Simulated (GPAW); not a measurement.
Runs of GPAW 26.7.0 on HfN. It takes space group F-43m (No. 216, cubic). The conventional cell has a = 4.910 Å, b = 4.910 Å, c = 4.910 Å, α = 90.00°, β = 90.00°, γ = 90.00°. Hf (site symmetry -43m) has 4 N at 2.13 Å as nearest neighbours. N (site symmetry -43m) has 4 Hf at 2.13 Å as nearest neighbours. The cell comes from a database or a generator and needn't be the stable form of this composition.

| task | level | potentials or basis | U | cell | k mesh | cutoff (eV) | maxiter | optimizer | fmax | max steps | convergence | mesh quality | gap on the mesh (eV) | pressure (GPa) | relaxed volume (Å³/atom) |
| --- | --- | --- | --- | --- | --- | --- | --- | --- | --- | --- | --- | --- | --- | --- | --- |
| relaxation of cell and atoms | PBEsol+D3 | PAW data sets generated in the run's folder for this functional, pw | - | relaxed | 9 × 9 × 9 | 800 | 150 | BFGS | 0.02 eV/Å | 60 | density=1e-05 forces=0.0001 | not flagged | none | 0.2 | 14.26 |
| relaxation of cell and atoms | PBEsol+D3(BJ)+ATM | PAW data sets generated in the run's folder for this functional, pw | - | relaxed | 9 × 9 × 9 | 800 | 150 | BFGS | 0.02 eV/Å | 60 | density=1e-05 forces=0.0001 | not flagged | none | 0.2 | 14.26 |
| relaxation of cell and atoms | PBEsol | PAW data sets generated in the run's folder for this functional, pw | - | relaxed | 9 × 9 × 9 | 800 | 150 | BFGS | 0.02 eV/Å | 60 | density=1e-05 forces=0.0001 | not flagged | none | 0.1 | (b) |
| relaxation of cell and atoms | PBEsol+D3(BJ) | PAW data sets generated in the run's folder for this functional, pw | - | relaxed | 9 × 9 × 9 | 800 | 150 | BFGS | 0.02 eV/Å | 60 | density=1e-05 forces=0.0001 | not flagged | none | 0.2 | 14.23 |
| relaxation of cell and atoms | PBEsol+D4 | PAW data sets generated in the run's folder for this functional, pw | - | relaxed | 9 × 9 × 9 | 800 | 150 | BFGS | 0.02 eV/Å | 60 | density=1e-05 forces=0.0001 | not flagged | none | 0.1 | 14.34 |
| single point | PBE+U | GPAW PAW data sets (gpaw-data 1.2.1), pw | Hf d U = 3.5 eV | as given | 8 × 8 × 8 | 650 | 120 | - | - | - | default | not flagged | none | 9.4 | - |
| hybrid scf | r2SCAN0+D3(BJ) | GPAW PAW data sets (gpaw-data 1.2.1), pw | - | as given | 4 × 4 × 4 | 600 | 40 | - | - | - | - | coarse | none | - | - |
| single point | r2SCAN | GPAW PAW data sets (gpaw-data 1.2.1), pw | - | as given | 8 × 8 × 8 | 600 | 120 | - | - | - | default | not flagged | none | (a) | - |

Alike in all rows: no spin polarisation; smearing fermi-dirac 0.05 eV.

Task: Estimate the missing entries.

Result: (a) -6.1; (b) 14.48.

Caveats: some runs use coarse meshes; the real-space grid changes only in steps as the cell moves (some runs); pairwise dispersion overbinds metals, which lowers pressure and volume (some runs); the cutoff is short for stress and forces, so pressures can be off by a GPa or more (some runs); the PAW data sets were made with another functional, which shifts forces and pressure a little (some runs); U without spin polarisation on a metal has little footing (some runs); exact exchange converges slowly with the k mesh, and this mesh is small (some runs); the scaled meta-GGA exchange is a class typed in the script (some runs).

A k mesh can miss the band edges, and the runs leave out spin-orbit coupling on Hf.

A gap of «none» marks a metal or a gap under the smearing width.

Cost: 8 timed runs behind this (inputs of 2 atoms) needed 6.8 s to 30 min of wall time each (median 29 s), on one thread of AMD EPYC 7R43 (Zen 3) or AMD EPYC 9R45 (Zen 5). For example: PBE+U single point, 6.8 s; r2SCAN single point, 24 s; PBEsol cell relaxation, 27 s; PBEsol+D3 cell relaxation, 29 s; PBEsol+D3(BJ) cell relaxation, 30 s; PBEsol+D4 cell relaxation, 59 s. The times give a sense of scale, and aren't a controlled comparison. The hosts were shared, so the times are rough.
